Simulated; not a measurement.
**Magnetic and orbital states of MnSnF₆**

The cell (8 atoms) is MnSnF₆ in the coordinates of a database entry, unrelaxed (space group R-3). Forces or pressure are large there, so the entry is far from the computed equilibrium and may be faulty or of a sample under other conditions. Source: COD entry 1537431, which need not be the ambient phase.

```
CELL_PARAMETERS angstrom
2.70500 1.56173 4.71200
-2.70500 1.56173 4.71200
0.00000 -3.12346 4.71200
ATOMIC_POSITIONS crystal
Sn 0.00000 0.00000 0.00000
Mn 0.50000 0.50000 0.50000
F 0.42100 0.80900 0.01900
F 0.01900 0.42100 0.80900
F 0.80900 0.01900 0.42100
F 0.57900 0.19100 0.98100
F 0.98100 0.57900 0.19100
F 0.19100 0.98100 0.57900
```

Numbers behind element symbols give the atom's place in this list.

Computed with a development build ahead of 0.2.0, DFT, r2SCAN, PAW, plane waves, scalar-relativistic.

- Plane-wave cutoff: 500 eV
- k-point mesh: 4×4×4 (Γ-centred)
- Occupations: Fermi–Dirac smearing, 0.1 eV
- Valence electrons: 71

The total moment includes the space between the atomic spheres.

A semilocal functional without U tends to delocalise d and f electrons, and can give a metal where the real compound is an insulator. Gaps of semilocal functionals run low against measured ones. With one magnetic atom in the cell its copies can only be parallel; orders in a larger cell may lie lower.

Machine: 2 threads of Arm Neoverse V1 (shared host).

Plain SCF: the run stops at the first self-consistent solution. Default search: extra SCF cycles where an unstable direction or a doubtful shell filling shows. The standard search may also try other magnetic orders and fillings, and need not reach the lowest state. With a search on, the program may also reshape the start on open shells.

State 1 (lowest found): spin-polarised, site moments Mn2 4.57 μB, total 5.00 μB per cell, a gap of 3.43 eV on the k-mesh; pressure -13.1 GPa. Reached from:
- usual moment, plain SCF [Mn2 4.50 μB]: 16 iterations, 25 s
- the moments in brackets, symmetry off, plain SCF [Mn2 4.50 μB]: 16 iterations, 95 s
- usual moment, default search for lower states [Mn2 4.50 μB]: 15 iterations, 21 s
- the moments in brackets, standard search for lower states [Mn2 4.50 μB]: 15 iterations, 25 s
- the moments in brackets, symmetry off, default search [Mn2 4.50 μB]: 15 iterations, 78 s
- usual moment times 0.5, plain SCF [Mn2 2.25 μB]: 16 iterations, 25 s
- usual moment scaled by 0.2, plain SCF [Mn2 0.90 μB]: 20 iterations, 30 s
- spin on, no moments given (the program may seed its own), plain SCF: 15 iterations, 20 s

State 2, 651 meV/atom higher: non-magnetic (no spin polarisation), no gap on the k-mesh; pressure -15.7 GPa. Reached from:
- no spin polarisation: 11 iterations, 9.3 s

9 runs converged, to 2 different states. Switching spin polarisation off costs 651 meV/atom. These are lowest states among those tried, not proven ground states.
